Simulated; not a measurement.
Set up this calculation, as the native input.

```
Task                : relaxation of cell and atoms
Functional          : PBEsol
Potentials or basis : all-electron LAPW, scalar-relativistic
Basis error allowed : 0.001 eV/atom
k mesh              : 9 × 9 × 9
Occupations         : fermi-dirac, width 0.05 eV
Spin                : no spin polarisation
Target pressure     : 5 GPa
```

Crystal: Na.

```
CELL_PARAMETERS angstrom
-2.14100 2.14100 2.14100
2.14100 -2.14100 2.14100
2.14100 2.14100 -2.14100
ATOMIC_POSITIONS crystal
Na 0.00000 0.00000 0.00000
```

The input as run:

input.yaml

```yaml
crystal:
  lattice:
    - [-2.141, 2.141, 2.141]
    - [2.141, -2.141, 2.141]
    - [2.141, 2.141, -2.141]
  atoms:
    - { symbol: Na, position: [0.0, 0.0, 0.0] }
kpoints:
  mp_grid: { grid: [9, 9, 9] }
scf:
  occupations: { method: fermi_dirac, width: 0.05 }
hamiltonian:
  xc: pbesol
  pseudopotentials: { kind: all_electron, lapw: { basis_error: 0.001 } }
output:
  forces: true
  stress: true
relax:
  f_tol: 0.02
  max_steps: 60
  cell: { p_target: 5 }
```

Potentials or basis: all-electron LAPW, scalar-relativistic.

The run is started by

```sh
$ dft run input.yaml --threads 1 --pin off --max-ram 3072MiB --backend cpu --events-out ev --progress --plain --runs-dir out
```

It gave:

```yaml
Relaxed_volume: 25.83 Å³/atom
Relaxed_cell: a = 3.225 Å, b = 3.225 Å, c = 3.225 Å, α = 109.47°, β = 109.47°, γ = 109.47°
Space_group_after_relaxing_to_0.05_Å: Im-3m (No. 229)
Energy_change_on_relaxing_the_enthalpy_is_what_falls: +118.6 meV/atom
Ionic_steps: 7
Pressure_after_relaxing: 5.0 GPa
```

Caveat: the volume moved by over 15 %.

Run time: 20 s on 1 thread of Intel(R) Xeon(R) Processor @ 2.50GHz (Skylake/Cascade Lake), on a shared host, peak memory 0.23 GiB.
